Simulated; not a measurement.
Write the native input for the program that does the following.

| Quantity | Value |
| --- | --- |
| Task | single point |
| Functional | HSE06 form with a typed share of exact exchange |
| Potentials or basis | built-in PAW |
| Cutoff | 420 eV (not typed: the program's choice for these potentials) |
| k mesh | 5 × 5 × 5 |
| Occupations | fermi-dirac, width 0.05 eV |
| Spin | no spin polarisation |
| Screening (1/Å) | 0.2 |
| Share of exact exchange | 0.15 |

LiO:

```
CELL_PARAMETERS angstrom
2.53812 0.00000 0.00000
0.00000 2.53812 0.00000
0.00000 0.00000 2.53812
ATOMIC_POSITIONS crystal
O 0.00000 0.00000 0.00000
Li 0.50000 0.50000 0.50000
```

The cell comes from a database or a generator and needn't be the stable form of this composition.

These files were run (other wordings do the same):

input

```
crystal:
  lattice:
    - [2.538121, 0.0, 0.0]
    - [0.0, 2.538121, 0.0]
    - [0.0, 0.0, 2.538121]
  atoms:
    - { symbol: O, position: [0.0, 0.0, 0.0] }
    - { symbol: Li, position: [0.5, 0.5, 0.5] }
hamiltonian:
  xc: { exchange: pbe, correlation: pbe, exx: { coeff: 0.15, omega: 0.2 } }
  pseudopotentials: { kind: paw }
kpoints:
  mp_grid: { grid: [5, 5, 5] }
scf:
  occupations: { method: fermi_dirac, width: 0.05 }
output:
  forces: true
  stress: true
  eigenvalues: true
  write_density: true
  write_potential: true
  elf: true
  volumetric_format: npy
```

Results of the run:

| Quantity | Value |
| --- | --- |
| Pressure | -8.4 GPa |
| Band gap on the k mesh | none (metal or under the smearing width) |

Caveat: the k mesh is coarse (spacing up to 0.50 Å⁻¹), so the values aren't converged, least of all with exact exchange; the pressure holds a Pulay correction of +0.6 GPa for the finite cutoff; an odd number of electrons without spin polarisation forces a metal; a magnetic or distorted state may lie lower; the PAW data sets come from PBE, with cores solved anew for the run's functional, which leaves a small shift of forces and pressure; the thresholds are loose for stress.

It took 9.8 s on 1 × NVIDIA H100 80GB HBM3 with 2 threads of AMD EPYC 7R13 Processor (Zen 3), on a shared host, peak memory 1.2 GiB.
